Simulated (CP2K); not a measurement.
Settings test, CP2K on Rb2Te

Simulated with CP2K 2026.2. This is a test of settings. The cell began as a database structure and was relaxed with r2SCAN in plane waves (unnamed code). All runs are without spin polarisation.

It is cubic, Fm-3m (No. 225); a = 8.552 Å in the conventional setting, 52.13 Å³ an atom. Rb is surrounded by 4 Te at 3.70 Å; Te is surrounded by 8 Rb at 3.70 Å.

The base run uses PBE in the DZVP-MOLOPT-SR basis.

```
&GLOBAL
 PROJECT run
 RUN_TYPE ENERGY_FORCE
 PRINT_LEVEL LOW
&END GLOBAL
&FORCE_EVAL
 METHOD QS
 STRESS_TENSOR ANALYTICAL
 &DFT
  BASIS_SET_FILE_NAME BASIS_MOLOPT
  POTENTIAL_FILE_NAME GTH_POTENTIALS
  &QS
   EXTRAPOLATION USE_GUESS
  &END QS
  &MGRID
   CUTOFF 350
   REL_CUTOFF 50
  &END MGRID
  &XC
   &XC_FUNCTIONAL PBE
   &END XC_FUNCTIONAL
  &END XC
  &KPOINTS
   SCHEME MONKHORST-PACK 5 5 5
   SYMMETRY F
   FULL_GRID F
  &END KPOINTS
  &SCF
   ADDED_MOS 9
   EPS_SCF 1e-6
   MAX_SCF 80
   &DIAGONALIZATION
   &END DIAGONALIZATION
   &MIXING
    METHOD BROYDEN_MIXING
    ALPHA 0.3
   &END MIXING
   &SMEAR
    METHOD FERMI_DIRAC
    ELECTRONIC_TEMPERATURE [K] 232
   &END SMEAR
   &PRINT
    &ITERATION_INFO
    &END ITERATION_INFO
   &END PRINT
  &END SCF
  &PRINT
   &BAND_STRUCTURE
    FILE_NAME bands.bs
    ADDED_MOS 6
    &KPOINT_SET
     UNITS B_VECTOR
     SPECIAL_POINT 0.00000000 0.00000000 0.00000000
     NPOINTS 0
    &END KPOINT_SET
    &KPOINT_SET
     UNITS B_VECTOR
     SPECIAL_POINT 0.50000000 0.00000000 0.50000000
     NPOINTS 0
    &END KPOINT_SET
    &KPOINT_SET
     UNITS B_VECTOR
     SPECIAL_POINT 0.62500000 0.25000000 0.62500000
     NPOINTS 0
    &END KPOINT_SET
    &KPOINT_SET
     UNITS B_VECTOR
     SPECIAL_POINT 0.37500000 0.37500000 0.75000000
     NPOINTS 0
    &END KPOINT_SET
    &KPOINT_SET
     UNITS B_VECTOR
     SPECIAL_POINT 0.50000000 0.50000000 0.50000000
     NPOINTS 0
    &END KPOINT_SET
    &KPOINT_SET
     UNITS B_VECTOR
     SPECIAL_POINT 0.50000000 0.25000000 0.75000000
     NPOINTS 0
    &END KPOINT_SET
    &KPOINT_SET
     UNITS B_VECTOR
     SPECIAL_POINT 0.00000000 0.50000000 0.50000000
     NPOINTS 0
    &END KPOINT_SET
   &END BAND_STRUCTURE
  &END PRINT
 &END DFT
 &SUBSYS
  &CELL
   A 6.04738367 0.00000000 0.00000000
   B 3.02369183 5.23718788 0.00000000
   C 3.02369183 1.74572929 4.93766809
  &END CELL
  &COORD
   SCALED
   Rb 0.25000000 0.25000000 0.25000000
   Rb 0.75000000 0.75000000 0.75000000
   Te -0.00000000 0.00000000 0.00000000
  &END COORD
  &KIND Rb
   BASIS_SET DZVP-MOLOPT-SR-GTH
   POTENTIAL GTH-PBE
  &END KIND
  &KIND Te
   BASIS_SET DZVP-MOLOPT-SR-GTH
   POTENTIAL GTH-PBE
  &END KIND
 &END SUBSYS
 &PRINT
  &STRESS_TENSOR
  &END STRESS_TENSOR
  &FORCES
  &END FORCES
 &END PRINT
&END FORCE_EVAL
```

Command: `cp2k.psmp -i run.inp`. It took 17 s on 2 threads of Arm Neoverse V2 (shared host), peak memory 0.37 GiB.

It converged with a gap of 1.92 eV and a pressure of 0.42 GPa (positive in compression). 

Each further run moved one setting: KPOINTS (Monkhorst-Pack mesh); CUTOFF (density grid cutoff in Ry); XC_FUNCTIONAL (functional, with the PBE potentials kept); ALPHA (mixing weight); REL_CUTOFF (grid cutoff relative to the Gaussians, in Ry). Changes are from the base run, which isn't itself converged in every setting; energies of another Hamiltonian, functional, basis or charge aren't compared, and those at a high electronic temperature are mostly its entropy term. CP2K's gap is over the listed points.

| setting | how it ended | gap change (eV) | energy change (meV/atom) | pressure change (GPa) | time (s) |
| --- | --- | --- | --- | --- | --- |
| KPOINTS = 4x4x4 | converged | 0.00 | 0.0 | 0.00 | 15 |
| CUTOFF = 1000 | converged | 0.00 | 0.0 | 0.00 | 41 |
| XC_FUNCTIONAL = BLYP | converged | 0.03 | – | 0.59 | 25 |
| ALPHA = 0.05 | converged | 0.00 | 0.0 | 0.00 | 22 |
| CUTOFF = 200 | converged | 0.00 | -0.3 | 0.00 | 12 |
| REL_CUTOFF = 10 (poor on purpose) | converged | -0.03 | -121.5 | 1.48 | 15 |

KPOINTS = 4x4x4 changes nothing that matters here. CUTOFF = 1000 changes nothing that matters here. ALPHA = 0.05 changes nothing that matters here. CUTOFF = 200 changes nothing that matters here.

Spin-orbit coupling is left out, which matters wherever the heavy atoms make up the band edges.
